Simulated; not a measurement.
A CuNi6S16 cell: a crystal with Cu atoms taken out, relaxed.

```
Cu Ni S
1.0
    -3.93529   -2.27165    6.33598
     3.93531   -2.27147    6.33606
     0.00017    4.54439    6.33647
Cu Ni S
1 6 16
Direct
  0.50023 0.50016 0.49959
  0.50026 0.50016 0.99961
  0.00024 0.00017 0.49962
  0.00025 0.50016 0.49960
  0.50026 0.00012 0.99965
  0.50024 0.00018 0.49963
  0.00030 0.50011 0.99962
  0.19458 0.19443 0.19395
  0.69649 0.69644 0.69589
  0.91481 0.68738 0.20087
  0.40625 0.19215 0.69938
  0.20154 0.91471 0.68683
  0.70006 0.40614 0.19157
  0.68751 0.20140 0.91418
  0.19221 0.69993 0.40561
  0.30404 0.30392 0.30337
  0.80595 0.80588 0.80534
  0.59427 0.80815 0.29986
  0.08570 0.31291 0.79833
  0.30050 0.59414 0.80764
  0.79898 0.08557 0.31242
  0.80826 0.30040 0.59364
  0.31295 0.79894 0.08505
```

Method: DFT PBEsol, scalar-relativistic, plane waves, PAW.

Cutoff 420 eV; k points 4×5×5 on the computed 23-atom cell (Γ-centred); Gaussian smearing, width 0.10 eV; no spin polarisation.

Describe its local order.

Counting as bonded all pairs within 1.2 times the summed covalent radii, but none from a metal cation to another cation:

| atom → neighbour | mean count | mean length (Å) | spread (Å) |
| --- | --- | --- | --- |
| Cu → S | 6.00 | 2.38 | 0.00 |
| Ni → S | 6.00 | 2.32 | 0.02 |
| S → Cu | 0.38 | 2.38 | 0.00 |
| S → Ni | 2.25 | 2.32 | 0.02 |
| S → S | 1.00 | 2.06 | 0.01 |

Angles between all pairs of such bonds at an atom (mean ± spread): 108 ± 36° at Cu, 108 ± 36° at Ni, 109 ± 5° at S.

Does it have a gap?

It has no gap on the mesh. Levels at Γ next to the Fermi level (eV from it): -0.94, -0.73, -0.30, -0.30, -0.01, -0.01, 0.87, 0.87, 0.92, 1.26, 1.78, 1.78. It lies 0.31 eV/atom below the elements' standard states (static lattices, no corrections for gases).

Spin polarisation was left out, and a magnetic state may lie lower.

Cost: 2 runs of about 4.1 core-minutes in all (earlier runs that led there not counted), on AMD EPYC 9R45 (Zen 5) (shared hosts).